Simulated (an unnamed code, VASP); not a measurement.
**CuSi23O48 (Cu_Si) in two plane-wave programs**

Wanted: the spread between two codes on one cell, functional and k mesh. The cell is taken from a series of runs on this material, whose earlier steps may have relaxed, scaled, displaced or heated it; both programs get it as it stands.

Calculated with the unnamed code; plane waves, with VASP 6.6.1 beside it; HSE06.

### 1. The structure

The cell holds 72 atoms: 23 Si, 48 O and 1 Cu. Cell: a = 10.042 Å, b = 10.042 Å, c = 11.019 Å, α = 90.0°, β = 90.0°, γ = 120.0°. It derives from SiO2 (SiO2 (P3_221)). Nearest the centre at fractional (0.262, 0.262, 0.500): Cu72 at 0.09 Å, O32 at 1.82 Å, O27 at 1.83 Å, O25 at 1.86 Å, O34 at 1.86 Å, Si4 at 3.06 Å, Si3 at 3.06 Å, Si15 at 3.22 Å. The cell carries charge −1.

Structure file:

```cif
data_structure
_symmetry_space_group_name_H-M 'P 1'
_symmetry_Int_Tables_number 1
_cell_length_a 10.0416
_cell_length_b 10.0416
_cell_length_c 11.0185
_cell_angle_alpha 90.000
_cell_angle_beta 90.000
_cell_angle_gamma 120.000
_cell_volume 962.20
loop_
_atom_site_label
_atom_site_type_symbol
_atom_site_fract_x
_atom_site_fract_y
_atom_site_fract_z
_atom_site_occupancy
Si1 Si 0.00050 0.24458 0.16180 1
Si2 Si 0.26569 0.26558 0.99967 1
Si3 Si 0.24322 0.01726 0.32378 1
Si4 Si 0.01732 0.24300 0.67552 1
Si5 Si 0.24470 0.00038 0.83754 1
Si6 Si 0.99782 0.73951 0.16965 1
Si7 Si 0.25891 0.76003 0.00632 1
Si8 Si 0.22435 0.50601 0.33534 1
Si9 Si 0.99886 0.74187 0.66805 1
Si10 Si 0.25394 0.77333 0.49180 1
Si11 Si 0.23489 0.50236 0.83359 1
Si12 Si 0.50252 0.23482 0.16573 1
Si13 Si 0.76023 0.25888 0.99300 1
Si14 Si 0.74193 0.99871 0.33124 1
Si15 Si 0.50616 0.22423 0.66401 1
Si16 Si 0.77342 0.25378 0.50752 1
Si17 Si 0.73958 0.99770 0.82971 1
Si18 Si 0.49580 0.73124 0.17177 1
Si19 Si 0.75189 0.75178 0.99967 1
Si20 Si 0.74229 0.49045 0.34028 1
Si21 Si 0.49056 0.74219 0.65910 1
Si22 Si 0.75701 0.75690 0.49967 1
Si23 Si 0.73142 0.49573 0.82755 1
O24 O 0.07338 0.38617 0.25727 1
O25 O 0.24394 0.43156 0.45784 1
O26 O 0.12815 0.21316 0.09849 1
O27 O 0.22779 0.16639 0.35296 1
O28 O 0.42238 0.29680 0.06867 1
O29 O 0.38097 0.06801 0.22246 1
O30 O 0.06812 0.38078 0.77682 1
O31 O 0.29689 0.42224 0.93066 1
O32 O 0.16636 0.22744 0.64631 1
O33 O 0.21328 0.12802 0.90086 1
O34 O 0.43170 0.24383 0.54152 1
O35 O 0.38632 0.07328 0.74210 1
O36 O 0.08150 0.88404 0.26201 1
O37 O 0.27955 0.93495 0.43799 1
O38 O 0.12180 0.70317 0.10548 1
O39 O 0.20518 0.65233 0.37920 1
O40 O 0.41516 0.78607 0.07091 1
O41 O 0.37244 0.57565 0.24170 1
O42 O 0.08706 0.87310 0.77115 1
O43 O 0.29212 0.92022 0.94482 1
O44 O 0.11794 0.70726 0.59402 1
O45 O 0.20683 0.62931 0.90242 1
O46 O 0.41041 0.79966 0.55906 1
O47 O 0.36513 0.58792 0.72904 1
O48 O 0.58805 0.36504 0.27030 1
O49 O 0.79976 0.41027 0.44028 1
O50 O 0.62951 0.20682 0.09690 1
O51 O 0.70734 0.11779 0.40528 1
O52 O 0.92041 0.29206 0.05451 1
O53 O 0.87317 0.08692 0.22813 1
O54 O 0.57583 0.37233 0.75764 1
O55 O 0.78632 0.41514 0.92841 1
O56 O 0.65245 0.20503 0.62014 1
O57 O 0.70333 0.12176 0.89385 1
O58 O 0.93505 0.27936 0.56130 1
O59 O 0.88407 0.08131 0.73730 1
O60 O 0.58263 0.87176 0.26790 1
O61 O 0.79892 0.91207 0.42462 1
O62 O 0.61925 0.69667 0.10351 1
O63 O 0.70645 0.61268 0.40828 1
O64 O 0.90987 0.78125 0.06431 1
O65 O 0.87755 0.58325 0.24079 1
O66 O 0.58326 0.87742 0.75863 1
O67 O 0.78133 0.90977 0.93505 1
O68 O 0.61288 0.70645 0.59115 1
O69 O 0.69683 0.61917 0.89581 1
O70 O 0.91224 0.79885 0.57465 1
O71 O 0.87190 0.58256 0.73138 1
Cu72 Cu 0.27099 0.27084 0.49966 1
```

### 2. VASP: single point, HSE06

A single point takes one fixed geometry, so differences don't come from the geometry; what else differs is listed under the comparison.

Lines of VASP's logs that name or quote its potential files are left out.

The run reads the wave functions of an earlier VASP run, which isn't shown here.

Input file INCAR:

```
SYSTEM = CuSi23O48
PREC = Accurate
ENCUT = 520
EDIFF = 1E-06
NELM = 100
ISMEAR = -1
SIGMA = 0.01
LREAL = Auto
ALGO = Normal
LHFCALC = .TRUE.
AEXX = 0.25
GGA = PE
HFSCREEN = 0.208
LASPH = .TRUE.
NELECT = 392
NBANDS = 246
PRECFOCK = Fast
LORBIT = 11
LWAVE = .FALSE.
LCHARG = .FALSE.
ISIF = 2
```

Input file POSCAR:

```
CuSi23O48
1.0
   10.0416381711      0.0000000000      0.0000000000
   -5.0208190856      8.6963137518      0.0000000000
    0.0000000000      0.0000000000     11.0185485166
Si O Cu
23 48 1
Direct
    0.0004959628      0.2445790282      0.1617969623
    0.2656926020      0.2655751200      0.9996703022
    0.2432171372      0.0172646980      0.3237756902
    0.0173230502      0.2429962809      0.6755249080
    0.2446980983      0.0003753188      0.8375398019
    0.9978228589      0.7395098057      0.1696517614
    0.2589132230      0.7600344385      0.0063228697
    0.2243545148      0.5060087093      0.3353426308
    0.9988555482      0.7418673838      0.6680511710
    0.2539399852      0.7733261034      0.4917983734
    0.2348917641      0.5023606805      0.8335937951
    0.5025160810      0.2348211455      0.1657256043
    0.7602314531      0.2588827718      0.9930015772
    0.7419348532      0.9987095120      0.3312370909
    0.5061632832      0.2242324166      0.6640080398
    0.7734248596      0.2537815329      0.5075163339
    0.7395802193      0.9977043500      0.8297052249
    0.4957956442      0.7312415064      0.1717722667
    0.7518917241      0.7517847281      0.9996695315
    0.7422858465      0.4904499384      0.3402763938
    0.4905604432      0.7421917827      0.6590998932
    0.7570086697      0.7569029806      0.4996717813
    0.7314219620      0.4957271851      0.8275463964
    0.0733777190      0.3861683683      0.2572719929
    0.2439434940      0.4315592146      0.4578409621
    0.1281476872      0.2131553341      0.0984939558
    0.2277934547      0.1663852511      0.3529550044
    0.4223761449      0.2968015380      0.0686665596
    0.3809726465      0.0680120361      0.2224556508
    0.0681210272      0.3807817301      0.7768240346
    0.2968851099      0.4222397141      0.9306592273
    0.1663628114      0.2274442614      0.6463091917
    0.2132752849      0.1280184353      0.9008575124
    0.4317010609      0.2438296442      0.5415177172
    0.3863231235      0.0732779017      0.7420997151
    0.0815046844      0.8840445941      0.2620098807
    0.2795456492      0.9349516050      0.4379925693
    0.1218003972      0.7031700646      0.1054817041
    0.2051848341      0.6523266037      0.3791981300
    0.4151570837      0.7860746473      0.0709070309
    0.3724449974      0.5756506077      0.2417016513
    0.0870560461      0.8730992992      0.7711525593
    0.2921181882      0.9202169959      0.9448151063
    0.1179396763      0.7072634511      0.5940222666
    0.2068263452      0.6293076517      0.9024211363
    0.4104122331      0.7996592427      0.5590646901
    0.3651320763      0.5879230159      0.7290415834
    0.5880470546      0.3650377277      0.2702954738
    0.7997606791      0.4102704437      0.4402783433
    0.6295051153      0.2068248036      0.0968959466
    0.7073395967      0.1177911741      0.4052816706
    0.9204055191      0.2920640009      0.0545103928
    0.8731669422      0.0869206622      0.2281346654
    0.5758322517      0.3723300821      0.7576411888
    0.7863171310      0.4151403391      0.9284096480
    0.6524534688      0.2050264502      0.6201384077
    0.7033340238      0.1217566336      0.8938529836
    0.9350454431      0.2793575021      0.5613030118
    0.8840744504      0.0813063443      0.7372973601
    0.5826291620      0.8717633791      0.2679036684
    0.7989164876      0.9120666447      0.4246183692
    0.6192466921      0.6966650309      0.1035100178
    0.7064462916      0.6126768282      0.4082786900
    0.9098748677      0.7812474512      0.0643143530
    0.8775463941      0.5832456886      0.2407946808
    0.5832578318      0.8774218574      0.7586268716
    0.7813262154      0.9097725708      0.9350508889
    0.6128796803      0.7064473853      0.5911462893
    0.6968302231      0.6191697501      0.8958070759
    0.9122385736      0.7988531658      0.5746471752
    0.8719024031      0.5825629322      0.7313830386
    0.2709873091      0.2708396983      0.4996649715
```

Input file KPOINTS:

```
Automatic mesh
0
Gamma
1 1 1
0 0 0
```

PAW data sets: Si, O and Cu (PBE family, release 64).

Started as:

```sh
export OMP_NUM_THREADS=3
mpirun -np 1 vasp_gam
```

Numbers of over 12 decimals in the logs are rounded to 6 here.

What it wrote:

```text
[banner, memory and clock lines left out]
running    1 mpi-ranks, on    1 nodes
[...]
Offloading initialized ...    1 GPUs detected
[...]
LDA part: xc-table for (Slater+PW92), standard interpolation
 found WAVECAR, reading the header
 POSCAR, INCAR and KPOINTS ok, starting setup
[...]
reading WAVECAR
 the WAVECAR file was read successfully
 initial charge from wavefunction
 entering main loop
       N       E                     dE             d eps       ncg     rms          rms(c)
DAV:   1    -0.683988616694E+03   -0.68399E+03   -0.11881E+01   704   0.169E+01    0.147E+01
DAV:   2    -0.684119957432E+03   -0.13134E+00   -0.78288E-01   760   0.426E+00    0.110E+01
DAV:   3    -0.684082727621E+03    0.37230E-01   -0.72074E-02   744   0.123E+00    0.664E+00
DAV:   4    -0.684073255439E+03    0.94722E-02   -0.17931E-02   736   0.885E-01    0.381E+00
[...]
DAV:   9    -0.684068963868E+03    0.17625E-04   -0.18812E-05   728   0.205E-02    0.222E-01
DAV:  10    -0.684068961486E+03    0.23822E-05   -0.82910E-06   672   0.118E-02    0.126E-01
DAV:  11    -0.684068962271E+03   -0.78459E-06   -0.16683E-06   384   0.641E-03
   1 F= -.68406896E+03 E0= -.68406896E+03  d E =-.664209E-14
```

From OUTCAR (step 2):

```text
  Total      -22.9729862    -24.6933992    -20.0212059     -1.4795918      1.7294722     -2.9978545
  in kB      -38.2528570    -41.1175570    -33.3377786     -2.4637030      2.8797846     -4.9917977
  external PRESSURE =     -37.5693976 kB  Pullay stress =       0.0000000 kB

 POSITION                                       TOTAL-FORCE (eV/Angst)
 -----------------------------------------------------------------------------------
     -1.22301      2.12694      1.78277         0.004952     -0.007182     -0.025867
      1.33458      2.30952     11.01492        -0.005853     -0.010591     -0.000682
      2.35562      0.15014      3.56754        -0.016526     -0.050430     -0.079106
     -1.04609      2.11317      7.44330        -0.033385     -0.040238      0.078488
      2.45529      0.00326      9.22847        -0.007343      0.000418      0.024116
      6.30683      6.43101      1.86932         0.039605     -0.021718      0.009032
     -1.21608      6.60950      0.06967         0.004667      0.010989      0.001520
     -0.28769      4.40041      3.69499        -0.102827      0.055736      0.015082
      6.30536      6.45151      7.36095         0.007637     -0.030706      0.009902
     -1.33276      6.72509      5.41890         0.009288     -0.017395     -0.021652
     -0.16356      4.36869      9.18499        -0.044302      0.060850      0.010611
      3.86709      2.04208      1.82606         0.076301     -0.008408     -0.012134
      6.33417      2.25133     10.94144         0.004955      0.009423     -0.003295
      2.43590      8.68509      3.64975        -0.029807     -0.008934     -0.008777
[...]
-----------------------------------------------------------------------------------
    total drift:                                0.001183     -0.003713      0.005199

  FREE ENERGIE OF THE ION-ELECTRON SYSTEM (eV)
  ---------------------------------------------------
  free  energy   TOTEN  =      -684.0689622707 eV

  energy  without entropy=     -684.0689622707  energy(sigma->0) =     -684.06896227

[... 3 further parts left out ...]
[key lines of the parts left out:]
E-fermi :   0.5619
```

This run has no spin polarisation, so a moment on Cu, if there is one, isn't seen.

[end of part 1 of 2]

[Lines on the potential files, build, host, timing and source positions are cut from VASP's logs without a mark.]

[Logs are printed without paths, hosts, clocks, repeated set-up lines and the standing remarks that a program may print on its own settings, such as how far it seeks lower states.]

[Hosts, paths, dates, database ids (printed as entryN), source tags and the programs' standing remarks are cut or masked in the printed files.]

[VASP runs that did not converge can be left out without a line of their own.]
